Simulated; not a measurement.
# MnV: properties at the relaxed cell

The task here is to estimate one member of a computed series from the others.

Method: DFT r2SCAN, scalar-relativistic, plane waves, PAW.

2 further runs of the same task are left out: 2 set aside as unsound or not needed.

## Starting point

The structure is cubic, space group Pm-3m (No. 221). The conventional cell has a = 2.978 Å, b = 2.978 Å, c = 2.978 Å, α = 90.00°, β = 90.00°, γ = 90.00°. Mn (site symmetry m-3m) is surrounded by 8 V at 2.58 Å. V (site symmetry m-3m) has 8 Mn at 2.58 Å as nearest neighbours.

Structure file:

```
CELL_PARAMETERS angstrom
2.97781 0.00000 0.00000
0.00000 2.97781 0.00000
0.00000 0.00000 2.97781
ATOMIC_POSITIONS crystal
Mn 0.00000 0.00000 0.00000
V 0.50000 0.50000 0.50000
```

It is the result of an earlier relaxation at this level (volume 13.20 Å³/atom; gap on the mesh: none (metal), site moments up to 2.7 μB).

Set-up of the first run:

input.yaml

```yaml
crystal:
  lattice:
    - [2.9778117296, 0.0, 0.0]
    - [0.0, 2.9778117296, 0.0]
    - [0.0, 0.0, 2.9778117296]
  atoms:
    - { symbol: Mn, position: [0.0, 0.0, 0.0], spin: 2.93 }
    - { symbol: V, position: [0.5, 0.5, 0.5], spin: -2.16 }
basis:
  ecutwfc: 500
kpoints:
  mp_grid: { grid: [14, 14, 14] }
  band_path:
    path:
      - [[0.0, 0.0, 0.0], [0.0, 0.5, 0.0], [0.5, 0.5, 0.0], [0.0, 0.0, 0.0], [0.5, 0.5, 0.5], [0.0, 0.5, 0.0]]
      - [[0.5, 0.5, 0.5], [0.5, 0.5, 0.0]]
    npoints: 14
hamiltonian:
  xc: r2scan
scf:
  occupations: { method: gaussian, width: 0.1 }
  n_extra_bands: 6
output:
  forces: true
  stress: true
  eigenvalues: true
  populations: true
  dos: { projected: true, de: 0.02, nscf_kmesh: { grid: [21, 21, 21] } }
  bader: true
  write_density: true
  write_potential: true
  elf: true
  volumetric_format: npy
magnetization:
  spin_polarized: true
checkpoint:
  read: start.run
  write: ck
  compress: false
  write_wavefunctions: false
  write_every: 100000
```

Started as:

```bash
$ dft run input.yaml --threads 1 --pin off --max-ram 2560MiB --backend cpu --events-out ev --progress --plain --runs-dir out
```

Steps of the session up to this table: Electronic structure at the relaxed geometry; Back to the database's cell; Volume × 0.97; Volume × 1.03; Volume × 0.94; Point at V/V0 = 1.06; The cell scaled to 0.91 of its volume; The cell scaled to 1.10 of its volume; Point at V/V0 = 0.88.

One table of the session follows, with a row left open; its other results are not shown here.

It belongs to the step «Energy against volume». 

| volume (Å³/atom) | energy above the lowest point (meV/atom) | pressure (GPa) | largest moment (μB) |
| --- | --- | --- | --- |
| 11.618 | 60.0 | 11.85 | 1.60 |
| 12.014 | 33.3 | 9.36 | 2.00 |
| 12.411 | 14.3 | 6.09 | 2.27 |
| 12.807 | 3.4 | 2.83 | 2.48 |
| 13.203 | 0.0 | 0.00 | 2.66 |
| 13.599 | ? | ? | ? |
| 13.995 | 11.6 | -4.56 | 2.95 |
| 14.523 | 30.9 | -7.21 | 3.10 |

Q: Estimate the row for volume (Å³/atom) = 13.599 from the others.

Worked estimate for «energy above the lowest point (meV/atom)». A straight line through the neighbours (13.203, 0.0) and (13.995, 11.6) gives 0.0 + (11.6 − 0.0) × (13.599 − 13.203) / (13.995 − 13.203) = 5.8; a parabola fitted to 4 rows on both sides gives 3.0.

The run gave: energy above the lowest point (meV/atom): 3.0; pressure (GPa): -2.42; largest moment (μB): 2.82. In «energy above the lowest point (meV/atom)» the line misses by +2.8 and the parabola by 0.0.

Limits of these values: The magnetic state reached may not be the lowest one. Warnings in the runs' records: stability check not made, moment headroom below auto.

Run times: 10 of the runs behind this (inputs of 2 atoms) needed 28 to 99 s of wall time each (median 38 s), on one thread of Arm Neoverse V1 or Arm Neoverse V2. For example: r2SCAN single point (8 runs), 28 to 99 s each; r2SCAN cell relaxation, 47 s. The times give a sense of scale, and aren't a controlled comparison. The hosts were shared, and the program was a development build.
